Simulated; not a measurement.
# Al$_{3}$Cu$_{2}$: pressure against volume

Al$_{3}$Cu$_{2}$, P-3m1, a = 4.143 Å, c = 5.040 Å. The structure is a Materials Project entry; whether it is the stable form wasn't checked. The program: PBE, PAW, 420 eV, Γ-centred 12×12×8 mesh on 5 atoms, Gaussian smearing 0.10 eV; no spin polarisation. Shape and atoms are relaxed at each volume; pressure is positive in compression.

| V (Å³/atom) | P (GPa) |
| --- | --- |
| 13.184 | ? |
| 13.634 | 12.05 |
| 14.083 | 7.31 |
| 14.533 | 3.34 |
| 14.982 | 0.01 |
| 15.432 | -2.76 |
| 15.881 | -5.08 |
| 16.480 | -7.60 |

Problem. Take V0 = 14.982 Å³/atom, count pressures from its P0 = 0.01 GPa, fit the third-order Birch–Murnaghan form to the other rows, and predict the missing pressure.

Solution. With the Eulerian strain f = ½[(V0/V)^(2/3) − 1] and y = (P − P0)/[3f(1 + 2f)^(5/2)], the form is the line y = B0 + 1.5 B0 (B0′ − 4) f. Rows (f, y): 0.03244, 105.7; 0.02106, 104.2; 0.01025, 102.9; -0.00977, 99.3; -0.01905, 98.1; -0.03078, 96.6. Means f = 0.0006917, y = 101.13; Σ(Δf)² = 0.003004, ΣΔfΔy = 0.4461; the slope is their ratio. y = 101.0 + 148.5 f GPa, so B0 = 101.0 GPa and B0′ = 4 + 2 × (148.5)/(3 × 101.0) = 4.98. At V = 13.184, f = 0.04448, y = 107.61 and P = 17.78 GPa. The run gave 17.66 GPa, so the fit is 0.12 GPa too high, a small miss on the scale of the series.

Wall times with 5 atoms in the input, where recorded: PBE fixed-volume relaxation (7 runs), 23 to 41 s each on one thread of Intel Xeon 6975P-C (Granite Rapids); PBE cell relaxation, 40 s on 2 threads of Arm Neoverse V1. Each time covers all that its run computed. The hosts were shared, and the program was a development build.
